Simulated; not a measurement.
**Na2S: changes ranked by their effect on the gap on the k mesh**

```xyz
3
Lattice="0.0000 3.2630 3.2630 3.2630 0.0000 3.2630 3.2630 3.2630 0.0000" Properties=species:S:1:pos:R:3 pbc="T T T"
Na    1.6315    1.6315    1.6315
Na    4.8945    4.8945    4.8945
S     0.0000    0.0000    0.0000
```

Atom numbers follow the list: Na1, Na2, S3.

The cell is COD entry 1011374, as deposited and not checked against the literature; nothing was relaxed.

Theory: DFT, PBE, all-electron LAPW, scalar-relativistic.

The runs use a Γ-centred 8×8×8 k mesh, Fermi–Dirac smearing of 0.02 eV, basis error target 1 meV/atom, no spin polarisation.

Semilocal functionals give too small gaps.

In this reference run the gap on the k mesh is 2.51 eV. Each change below is made alone, on the same k mesh, with fractional coordinates held unless an atom is moved; x, y and z are the Cartesian axes.

Q: Order the changes by the shift of the gap on the k mesh, most negative first.
A. functional pbesol
B. functional lda
C. z strained by -2 % at fixed volume
D. x and y strained by -3 %, z held

A: B (-0.24 eV), A (-0.12 eV), C (-0.04 eV), D (+0.19 eV).

Time and hardware: 5 timed runs behind this (inputs of 3 atoms) took 4.5 to 9.7 s of wall time each (median 6.8 s), on one thread of Intel Xeon at 2.7 GHz (where recorded). Some hosts were shared with other jobs. The program was a development build.
